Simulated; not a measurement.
Crystal: InRh.

```xyz
2
Lattice="3.1960 0.0000 0.0000 0.0000 3.1960 0.0000 0.0000 0.0000 3.1960" Properties=species:S:1:pos:R:3 pbc="T T T"
In    1.5980    1.5980    1.5980
Rh    0.0000    0.0000    0.0000
```

Base run:

* Program: an electronic-structure code
* Functional: RPBE
* Potentials or basis: built-in PAW
* Cutoff: 420 eV (not typed: the program's choice for these potentials)
* k mesh: 8 × 8 × 8
* Occupations: fermi-dirac, width 0.05 eV
* Spin: no spin polarisation

Its results: band gap on the k mesh none (metal or under the smearing width); pressure 10.1 GPa.

Question: After a change of settings the same cell gave: band gap on the k mesh none (metal or under the smearing width); pressure 9.1 GPa. Which change was it?
A. functional from RPBE to PBE
B. functional from RPBE to revPBE
C. functional from RPBE to LDA
D. functional from RPBE to PBEsol

Answer: B.

Caveats: spin-orbit coupling is left out, which moves the levels of the heavy elements; the PAW data sets come from PBE, with cores solved anew for the run's functional, which leaves a small shift of forces and pressure.

Cost: 6 timed runs behind this (inputs of 2 atoms) took 1.7 to 3.7 s of wall time each (median 3.3 s), on 2 threads of Intel Xeon at 2.5 GHz (Skylake/Cascade Lake). Of these: PBE single point, 1.7 s; LDA band structure, 3.7 s. This isn't a like-for-like benchmark. The hosts were shared, so the times are rough. The program was a development build.
